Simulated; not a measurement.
The following input was run with an electronic-structure code.

```yaml
crystal:
  lattice:
    - [0.0, 3.7310688876, 3.7310688876]
    - [3.7310688876, 0.0, 3.7310688876]
    - [3.7310688876, 3.7310688876, 0.0]
  atoms:
    - { symbol: Na, position: [0.0, 0.0, 0.0] }
    - { symbol: Na, position: [0.25, 0.25, 0.25] }
    - { symbol: In, position: [0.5, 0.5, 0.5] }
    - { symbol: In, position: [0.75, 0.75, 0.75] }
basis:
  ecutwfc: 420
kpoints:
  mp_grid: { grid: [10, 10, 10] }
  band_path:
    path:
      - [[0.0, 0.0, 0.0], [0.5, 0.0, 0.5], [0.625, 0.25, 0.625]]
      - [[0.375, 0.375, 0.75], [0.0, 0.0, 0.0], [0.5, 0.5, 0.5], [0.5, 0.25, 0.75], [0.5, 0.0, 0.5]]
    npoints: 14
hamiltonian:
  xc: pbe
scf:
  occupations: { method: gaussian, width: 0.1 }
  n_extra_bands: 10
output:
  forces: true
  stress: true
  eigenvalues: true
  populations: true
  dos: { projected: true, de: 0.02, nscf_kmesh: { grid: [15, 15, 15] } }
  bader: true
  write_density: true
  write_potential: true
  elf: true
  volumetric_format: npy
```

Command:
```bash
dft run input.yaml --threads 1 --pin off --max-ram 2560MiB --backend cpu --events-out ev --progress --plain --runs-dir out
```

The calculation used DFT PBE, scalar-relativistic, plane waves, PAW.

Abridged output:

```
scf.n_extra_bands = 10 over 22 filled bands (N_el = 44.0): the run solves 32 bands
Pseudopotentials: kind: paw
Pseudopotential: Na, paw, valence charge 9, recommended cutoff 420 eV (normal)
Pseudopotential: In, paw, valence charge 13, recommended cutoff 420 eV (normal)
Functional definition: PBE
Crystal: 4 atoms, lattice volume = 103.879 Å³
Basis set: ecut = 420 eV, 2085 PW (Γ), exchange–correlation on 72×72×72 points (8 copies of the dense FFT grid, shifted against one another)
Bands: 32, of which v1, the nominal top of the filled ones, is band 22 counted from 1 (21 counted from 0)
Symmetry: 48 space group operations
Space group: Fd-3m (ITA 227), of the structure as read, at distance tolerance 4.7e-5 Å
k-points: 47 of 1000
Initial density: superposition of atomic densities (neutral atoms: chi_scale 0, normalization atom), corrected by the library's trained network
Initial wavefunctions: pseudopotential atomic-orbital guess
Functional: x = pbe(κ = 0.804, μ = 0.21951497), c = pbe(β = 0.06672455)
SCF iter   1: F=—  HF=-14169.154352 eV  |F-HF|=—  |Δ(HF+E_count)|=         —  Δρ=9.88e-4  dr2=1.40e-3  ethr=1.77e-3  ⟨swp⟩=7.1  Hψ=6900  notcnv=0  defer=45
SCF iter   2: F=—  HF=-14169.152126 eV  |F-HF|=—  |Δ(HF+E_count)|=   2.23e-3  Δρ=8.00e-4  dr2=8.24e-4  ethr=3.19e-6  ⟨swp⟩=2.0  Hψ=2857  notcnv=0  defer=70
SCF iter   3: F=—  HF=-14169.152154 eV  |F-HF|=—  |Δ(HF+E_count)|=   2.74e-5  Δρ=4.22e-4  dr2=3.61e-4  ethr=1.87e-6  ⟨swp⟩=1.0  Hψ=1359  notcnv=0  defer=70
SCF iter   4: F=—  HF=-14169.152102 eV  |F-HF|=—  |Δ(HF+E_count)|=   5.15e-5  Δρ=1.41e-4  dr2=3.52e-5  ethr=8.21e-7  ⟨swp⟩=2.0  Hψ=1516  notcnv=0  defer=70
SCF iter   5: F=—  HF=-14169.152106 eV  |F-HF|=—  |Δ(HF+E_count)|=   4.25e-6  Δρ=5.42e-5  dr2=4.06e-6  ethr=7.99e-8  ⟨swp⟩=3.0  Hψ=2398  notcnv=0  defer=70
SCF iter   6: F=—  HF=-14169.152104 eV  |F-HF|=—  |Δ(HF+E_count)|=   1.93e-6  Δρ=2.17e-5  dr2=4.46e-7  ethr=9.22e-9  ⟨swp⟩=2.0  Hψ=2397  notcnv=0  defer=70
SCF iter   7: F=-14169.152104 eV  HF=-14169.152104 eV  |F-HF|=6.31e-9  |Δ(HF+E_count)|=   7.08e-9  Δρ=5.08e-6  dr2=1.78e-8  ethr=2.27e-10  ⟨swp⟩=12.7  Hψ=10209  notcnv=0
SCF 1 converged in 7 iterations: F = -14169.152104 eV  dr2 = 1.78e-8
SCF converged after 7 iterations
Free energy (F): -14169.152104 eV
Harris-Foulkes:  -14169.152104 eV  (|F-HF|=6.31e-9)
Internal energy: -14169.147742 eV  (E = F + TS)
E sigma→0 (E₀):  -14169.149923 eV
Entropy (-TS):   -0.004362 eV (-1.091 meV/atom)
Fermi energy:    6.949345 eV
--- Per-component energies (eV) ---
  E_band       = -523.911967
  E_kinetic    = 725.113614
  E_local      = -4892.702141  (includes V_loc(G=0)·N_el)
  E_nonlocal   = 961.955256
  E_hartree    = 1830.722574
  E_xc         = -509.272207
  E_vxc        = -299.487628  (∫ρ·V_xc dr)
  E_paw        = -8832.066123  (= ΣΔE_a)
  E_vpaw       = -680.239108  (= ΣTr[D̂ρ^β])
  E_aug_tail   = 0.000004  (compensation charges beyond the density's cutoff)
  E_ewald      = -3452.898720
  E_smearing   = -0.004362  (= −TS)
--- Forces (eV/Å), atoms counted from 1 ---
  atom   1  Na     0.00000000     0.00000000     0.00000000
  atom   2  Na     0.00000000     0.00000000     0.00000000
  atom   3  In     0.00000000     0.00000000     0.00000000
  atom   4  In     0.00000000     0.00000000     0.00000000
--- Stress (GPa, compression-positive) ---
        0.038164       0.000000       0.000000
        0.000000       0.038164       0.000000
        0.000000       0.000000       0.038164
  P = ⅓ Tr σ = 0.0382 GPa (0.382 kbar)
--- Band table (eV; the first three rows and the last of 47) ---
  k-point 0: bands = ["-46.0776", "-46.0686", "-18.0183", "-18.0183", "-18.0183", "-17.9789", "-17.9789", "-17.9789", "-7.7149", "-7.7149", "-7.7149", "-7.6906", "-7.6906", "-7.5091", "-7.5091", "-7.5091", "-7.4930", "-7.4930", "-0.8874", "6.0666", "7.5467", "7.5467", "7.5467", "8.3556", "8.3556", "8.3556", "9.7697", "11.7655", "11.7655", "11.7655", "12.1729", "12.1729"]
  k-point 1: bands = ["-46.0775", "-46.0688", "-18.0188", "-18.0188", "-18.0183", "-17.9790", "-17.9784", "-17.9784", "-7.7207", "-7.7207", "-7.7139", "-7.6829", "-7.6829", "-7.5155", "-7.5155", "-7.5105", "-7.4876", "-7.4876", "-0.8111", "5.5275", "7.2716", "7.3181", "7.3181", "8.6256", "8.6256", "8.8257", "10.3456", "11.2394", "11.2394", "11.6670", "12.9544", "12.9544"]
  k-point 2: bands = ["-46.0770", "-46.0692", "-18.0200", "-18.0200", "-18.0183", "-17.9793", "-17.9772", "-17.9772", "-7.7289", "-7.7289", "-7.7114", "-7.6702", "-7.6702", "-7.5250", "-7.5250", "-7.5144", "-7.4804", "-7.4804", "-0.5862", "4.4947", "6.8980", "6.9774", "6.9774", "8.9790", "8.9790", "9.6871", "10.9374", "10.9699", "10.9699", "12.1397", "14.0967", "14.0967"]
  k-point 46: bands = ["-46.0731", "-46.0731", "-18.0280", "-18.0280", "-17.9991", "-17.9991", "-17.9699", "-17.9699", "-7.7581", "-7.7581", "-7.6440", "-7.6440", "-7.5949", "-7.5949", "-7.5646", "-7.5646", "-7.4504", "-7.4504", "1.5583", "1.5583", "4.6347", "4.6347", "8.5915", "8.5915", "10.1566", "10.1566", "13.7168", "13.7168", "13.9303", "13.9303", "15.4200", "15.4200"]
--- Löwdin populations: 4 sites ---
  site symbol q [e]
     0     Na      8.3219
     1     Na      8.3219
     2     In     13.6506
     3     In     13.6506
  spilling = 0.001250 (of n_electrons = 44.000000)
--- Bader charges: 4 sites ---
  site symbol charge [e]  shift [e]
     0     Na      0.7396     0.0000
     1     Na      0.7396     0.0000
     2     In     -0.7396     0.0000
     3     In     -0.7396     0.0000
  estimated error of the sums over rays = 1.5e-4 e
```

The calculation finished and met its thresholds.

The run took 51 s on 1 thread of Arm Neoverse V1, on a shared host, peak memory 0.49 GiB.